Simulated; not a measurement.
**PbSe with Cl replacing Se: gradients before and after relaxing the atoms**

Start: a supercell of PbSe (space group Pnma) built from a computed structure from the Materials Project (it need not be an observed phase), with all atoms left at the host's positions.

Space group Pm (No. 6); a = 8.8304, b = 8.9129, c = 13.2198 Å.

| site | Wyckoff | site symmetry | x | y | z |
| --- | --- | --- | --- | --- | --- |
| Pb1 | 1b | m | 0.5449 | 0.5000 | 0.1404 |
| Pb2 | 1b | m | 0.0449 | 0.5000 | 0.1404 |
| Pb3 | 1a | m | 0.5449 | 0.0000 | 0.1404 |
| Pb4 | 1a | m | 0.0449 | 0.0000 | 0.1404 |
| Pb5 | 1b | m | 0.7051 | 0.5000 | 0.6404 |
| Pb6 | 1b | m | 0.2051 | 0.5000 | 0.6404 |
| Pb7 | 1a | m | 0.7051 | 0.0000 | 0.6404 |
| Pb8 | 1a | m | 0.2051 | 0.0000 | 0.6404 |
| Pb9 | 2c | 1 | 0.9551 | 0.7500 | 0.8596 |
| Pb10 | 2c | 1 | 0.4551 | 0.7500 | 0.8596 |
| Pb13 | 2c | 1 | 0.7949 | 0.7500 | 0.3596 |
| Pb14 | 2c | 1 | 0.2949 | 0.7500 | 0.3596 |
| Cl | 1b | m | 0.5241 | 0.5000 | 0.3577 |
| Se18 | 1b | m | 0.0241 | 0.5000 | 0.3577 |
| Se19 | 1a | m | 0.5241 | 0.0000 | 0.3577 |
| Se20 | 1a | m | 0.0241 | 0.0000 | 0.3577 |
| Se21 | 1b | m | 0.7259 | 0.5000 | 0.8577 |
| Se22 | 1b | m | 0.2259 | 0.5000 | 0.8577 |
| Se23 | 1a | m | 0.7259 | 0.0000 | 0.8577 |
| Se24 | 1a | m | 0.2259 | 0.0000 | 0.8577 |
| Se25 | 2c | 1 | 0.9759 | 0.7500 | 0.6423 |
| Se26 | 2c | 1 | 0.4759 | 0.7500 | 0.6423 |
| Se29 | 2c | 1 | 0.7741 | 0.7500 | 0.1423 |
| Se30 | 2c | 1 | 0.2741 | 0.7500 | 0.1423 |

One atom of each set is listed; the run and its k-mesh use a cell of 32 atoms with edges of 13.22, 8.91, 8.83 Å.

All values are calculated (DFT, PBE, plane waves and PAW, scalar-relativistic, 420 eV cutoff, Γ-centred 2×2×2 k-points, Fermi–Dirac smearing 0.01 eV, cell charge +1), not measured.

The largest force at the start is 0.49 eV/Å. Relaxing the ions at fixed cell moves them by 0.885 Å at most (atom 21, Se) and 0.806 Å rms.

| site | moved (Å) | first shell before | first shell after | V_zz before (10²¹ V/m²) | η before |
| --- | --- | --- | --- | --- | --- |
| Pb1 | 0.846 | 1 Cl at 2.88 Å, 4 Se at 3.01–3.27 Å | 5 Se at 3.08–3.22 Å, 1 Cl at 3.16 Å | 38.3 | 0.05 |
| Pb4 | 0.788 | 5 Se at 2.88–3.27 Å | 6 Se at 3.08–3.32 Å | -11.95 | 0.20 |
| Pb5 | 0.802 | 5 Se at 2.88–3.27 Å | 5 Se at 2.95–3.23 Å | -7.57 | 0.33 |
| Pb7 | 0.753 | 5 Se at 2.88–3.27 Å | 5 Se at 2.92–3.19 Å | -8.99 | 0.27 |
| Pb8 | 0.786 | 5 Se at 2.88–3.27 Å | 5 Se at 2.97–3.24 Å | -8.94 | 0.29 |
| Pb10 | 0.743 | 5 Se at 2.88–3.27 Å | 6 Se at 2.91–3.60 Å | -7.92 | 0.34 |
| Pb13 | 0.800 | 4 Se at 2.88–3.27 Å, 1 Cl at 3.27 Å | 4 Se at 2.90–3.23 Å; also 1 Cl at 3.25 Å | -16.61 | 0.95 |
| Pb14 | 0.696 | 4 Se at 2.88–3.27 Å, 1 Cl at 3.01 Å | 4 Se at 2.89–3.23 Å, 1 Cl at 3.19 Å | 32.0 | 0.53 |
| Cl | 0.853 | 5 Pb at 2.88–3.27 Å | 5 Pb at 3.16–3.25 Å | -0.74 | 0.19 |
| Se18 | 0.824 | 5 Pb at 2.88–3.27 Å | 5 Pb at 2.95–3.23 Å | -3.52 | 0.05 |
| Se19 | 0.823 | 5 Pb at 2.88–3.27 Å | 5 Pb at 2.95–3.23 Å | -3.67 | 0.50 |
| Se21 | 0.885 | 5 Pb at 2.88–3.27 Å | 6 Pb at 2.95–3.20 Å | 1.65 | 0.66 |
| Se24 | 0.874 | 5 Pb at 2.88–3.27 Å | 6 Pb at 2.97–3.32 Å | -1.61 | 0.23 |
| Se26 | 0.837 | 5 Pb at 2.88–3.27 Å | 5 Pb at 2.91–3.24 Å | -1.61 | 0.28 |
| Se29 | 0.849 | 5 Pb at 2.88–3.27 Å | 6 Pb at 2.90–3.61 Å | 2.25 | 0.83 |
| Se30 | 0.857 | 5 Pb at 2.88–3.27 Å | 6 Pb at 2.89–3.60 Å | 2.30 | 0.95 |

**Question.** How do the gradients change?

**Answer.** 

```csv
site,V_zz after,η after,change of V_zz
Pb1,16.96,0.03,-21.35
Pb4,4.54,0.10,+16.49
Pb5,11.55,0.04,+19.12
Pb7,-2.66,0.26,+6.33
Pb8,6.47,0.07,+15.41
Pb10,-7.10,0.48,+0.82
Pb13,16.63,0.49,–
Pb14,19.60,0.42,-12.36
Cl,-1.98,0.21,–
Se18,3.22,0.65,–
Se19,-2.60,0.85,+1.07
Se21,7.81,0.08,+6.16
Se24,3.08,0.28,–
Se26,-1.07,0.85,+0.54
Se29,2.63,0.52,+0.38
Se30,1.61,0.69,–
```

The largest change of V_zz along a kept axis is on Pb1, from 38.3 to 16.96. Where |V_zz| stays above 0.1 and the axes keep their order, η moves most on Se21, from 0.66 to 0.08. On Pb4, Se19, Se26 V_xx and V_yy change places (or their axes turn by over 50°), so the two values of η hide a larger change. V_zz changes sign on Pb4 (axis turned by 14°), Pb8 (axis turned by 17°), Pb5 (axis turned by 14°). On Pb13, Se18, Se30, Se24, Cl, Se23 (not all in the table) the largest principal value lies along another axis in the second run, so the two V_zz can't be compared directly. The table leaves out 8 of the 24 sites, with |V_zz| up to 10.78; their tensors move by 6.32 at most along any direction. The statements above cover all sites. The host's own positions weren't relaxed first, so part of the change far from the defect can be the host's relaxation.

The defect repeats with the cell of 32 atoms, so it feels its images: sites between two images don't show the values beside a lone defect, and zeros or small values of η there can come from the images' arrangement. Pb and Se carry a gradient in the pure host already, so the values there aren't the defect's effect alone. A uniform background compensates the cell's charge. Spin–orbit coupling is left out, which by the program's warning shifts gradients at and beside heavy atoms such as Pb by some per cent, and by up to a factor of two.
Before: With a gap of 0.8 eV on this mesh, small gradients can still move by 0.1 × 10²¹ V/m² or more as the k-mesh gets denser. The neighbours have not yet relaxed around the defect (largest force 0.49 eV/Å), so a real crystal will differ.
After: The relaxation keeps the site symmetry m of the start, so the impurity can move only within its mirror plane; a start off the site could end lower.

Time and hardware: of two timed runs behind this (inputs of 32 atoms), the shorter needed 80 s of wall time and the longer 6.8 min, on 4 threads of Intel Xeon Platinum 8488C (Sapphire Rapids). Launch command: `dft run input.yaml --threads 4 --pin off --max-ram 8192MiB --backend cpu --events-out ev --progress --plain --runs-dir out`. The machines were shared, so the times are rough. The program was a development build.
